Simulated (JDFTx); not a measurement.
Runs of JDFTx 1.7.0 (patched build) on AlP. It takes space group F-43m (No. 216, cubic). Conventional cell: a = 5.451 Å, b = 5.451 Å, c = 5.451 Å, α = 90.00°, β = 90.00°, γ = 90.00°. P (site symmetry -43m) has 4 Al at 2.36 Å as nearest neighbours. Al (site symmetry -43m) is surrounded by 4 P at 2.36 Å. 

```csv
task,level,potentials or basis,cell,k mesh,cutoff (eV),density cutoff over wavefunction cutoff,max SCF steps,SCF threshold on the energy,solver of the electrons,further solve for the empty bands,mesh quality,gap on the mesh (eV),pressure (GPa)
single point,PBE,PseudoDojo-SR-PBE-0.5-standard,as given,8 × 8 × 8,599,8,100,1e-09 Ha,scf,yes,not flagged,1.57,2.7
single point,HLE16,PseudoDojo-SR-PBE-0.5-standard,as given,8 × 8 × 8,599,8,100,1e-09 Ha,scf,yes,not flagged,2.64,(a)
single point,LDA,PseudoDojo-SR-LDA-0.4.1-standard,as given,8 × 8 × 8,653,8,100,1e-09 Ha,scf,yes,not flagged,(c),-1.2
single point,r2SCAN,SG15-PBE-1.2,as given,8 × 8 × 8,1088,8,100,1e-09 Ha,scf,yes,not flagged,1.88,2.0
single point,HSE06,PseudoDojo-SR-PBE-0.5-standard,as given,4 × 4 × 4,490,8,100,1e-07 Ha,scf,yes,coarse,2.26,2.0
single point,PBEsol,PseudoDojo-SR-PBEsol-0.4.1-standard,as given,8 × 8 × 8,599,8,100,1e-09 Ha,scf,yes,not flagged,1.43,(b)
single point,PBE,PseudoDojo-SR-PBE-0.5-standard,"atoms moved at random, drawn with an rms of 0.05 Å",8 × 8 × 8,599,4,100,1e-08 Ha,scf,yes,not flagged,1.39,2.8
single point,PBE,PseudoDojo-SR-PBE-0.5-standard,as given,8 × 8 × 8,599,4,100,1e-08 Ha,scf,yes,not flagged,1.57,2.7
```

Alike in all rows: no spin polarisation; smearing fermi-dirac 0.05 eV.

Q: Fill in the values left out.

A: (a) -10.9; (b) 0.9; (c) 1.44.

Caveats: some runs use coarse meshes; the empty levels aren't tightly converged (some runs); the potentials were made for another functional, which shifts forces and pressure (some runs); the potentials were made for a functional far from this one (some runs); this program's HSE differs a little from the usual definition (some runs); the hybrid runs on potentials with a model core (some runs).

A k mesh can miss the band edges.

The runs don't all hold the same shells in valence.

Wall time of the runs with 2 atoms in the input: PBEsol single point, 20 s; HLE16 single point, 22 s; PBE single point (3 runs), 20 s to 3.3 min each; LDA single point, 30 s; r2SCAN single point, 7.7 min; HSE06 single point, 15 min. They ran on one thread of various Arm Neoverse and Intel Xeon processors. Launch command: `jdftx -c 1 -i AlP.in -o AlP.out`. This isn't a like-for-like benchmark. The hosts were shared, so the times are rough.
